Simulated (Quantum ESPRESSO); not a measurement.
Set up this calculation in Quantum ESPRESSO 7.5, as the native input.

- Task: work function
- Functional: WC
- Potentials or basis: SG15 PBE 1.2
- Cutoff: 952 eV
- Density cutoff: 3810 eV
- k mesh: 9 × 9 × 1
- Occupations: fermi-dirac, width 0.05 eV
- Spin: no spin polarisation
- Boundary across the vacuum: dipole
- Tefield: yes
- Dipfield: yes
- Emaxpos: 0.9792
- Eopreg: 0.0415
- Eamp: 0
- Mixing mode: local-TF
- Mixing beta: 0.3
- Most SCF iterations: 150
- SCF threshold: 6e-09 Ry

The system is TiSeS, a slab with vacuum.

```xyz
6
Lattice="3.4883 0.0000 0.0000 -1.7441 3.0209 0.0000 0.0000 0.0000 24.1022" Properties=species:S:1:pos:R:3 pbc="T T T"
S     0.0000    0.0000    7.5000
Ti    0.0000    2.0140    8.8301
Se    1.7441    1.0070   10.4203
S     0.0000    0.0000   13.6819
Ti    0.0000    2.0140   15.0120
Se    1.7441    1.0070   16.6022
```

These files were run (other wordings do the same):

pw.in

```
&CONTROL
  calculation = 'scf'
  prefix = 'pwscf'
  outdir = './tmp'
  pseudo_dir = './pseudo'
  tprnfor = .true.
  disk_io = 'low'
  tefield = .true.
  dipfield = .true.
/
&SYSTEM
  ibrav = 0
  celldm(1) = 8
  nat = 6
  ntyp = 3
  ecutwfc = 70
  nbnd = 33
  input_dft = 'wc'
  occupations = 'smearing'
  smearing = 'fd'
  degauss = 0.00367493
  edir = 3
  emaxpos = 0.9792
  eopreg = 0.0415
  eamp = 0
/
&ELECTRONS
  conv_thr = 6d-09
  electron_maxstep = 150
  mixing_beta = 0.3
  mixing_mode = 'local-TF'
/
ATOMIC_SPECIES
S     32.0600 S_ONCV_PBE-1.2.upf
Ti    47.8670 Ti_ONCV_PBE-1.2.upf
Se    78.9710 Se_ONCV_PBE-1.2.upf
CELL_PARAMETERS alat
  0.8239838915047   0.0000000000000   0.0000000000000
 -0.4119919457680   0.7135909823476   0.0000000000000
  0.0000000000000   0.0000000000000   5.6933203013439
ATOMIC_POSITIONS crystal
S      0.0000000000    0.0000000000    0.3111748765
Ti     0.3333333300    0.6666666600    0.3663613923
Se     0.6666666700    0.3333333400    0.4323384535
S      0.0000000000    0.0000000000    0.5676615465
Ti     0.3333333300    0.6666666600    0.6228480622
Se     0.6666666700    0.3333333400    0.6888251235
K_POINTS automatic
9 9 1 0 0 0
```

pp_density.in

```
&INPUTPP
  prefix = 'pwscf'
  outdir = './tmp'
  filplot = 'density.dat'
  plot_num = 0
/
&PLOT
  nfile = 1
  filepp(1) = 'density.dat'
  iflag = 3
  output_format = 6
  fileout = 'density.cube'
/
```

pp_potential.in

```
&INPUTPP
  prefix = 'pwscf'
  outdir = './tmp'
  filplot = 'potential.dat'
  plot_num = 11
/
&PLOT
  nfile = 1
  filepp(1) = 'potential.dat'
  iflag = 3
  output_format = 6
  fileout = 'potential.cube'
/
```

pp_elf.in

```
&INPUTPP
  prefix = 'pwscf'
  outdir = './tmp'
  filplot = 'elf.dat'
  plot_num = 8
/
&PLOT
  nfile = 1
  filepp(1) = 'elf.dat'
  iflag = 3
  output_format = 6
  fileout = 'elf.cube'
/
```

Potentials or basis: SG15 PBE 1.2.

The run is started by

```console
$ OMP_NUM_THREADS=1 mpirun -n 2 pw.x -nk 2 -in pw.in > pw.out
$ OMP_NUM_THREADS=1 mpirun -n 1 pp.x -in pp_density.in > pp_density.out
$ OMP_NUM_THREADS=1 mpirun -n 1 pp.x -in pp_potential.in > pp_potential.out
$ OMP_NUM_THREADS=1 mpirun -n 1 pp.x -in pp_elf.in > pp_elf.out
```

Results of the run:

```yaml
Largest_force: 0.227 eV/Å
Band_gap_on_the_k_mesh: none (metal or under the smearing width)
Dipole_across_the_slab: 0.03 D
Work_function_of_the_upper_face: 5.43 eV
Work_function_of_the_lower_face: 5.53 eV
```

Caveat: the potentials were made for another functional, which shifts forces and pressure.

Run time: 6.1 min on 2 MPI ranks on Arm Neoverse V2, with other jobs on the host, peak memory 0.8 GiB a rank.
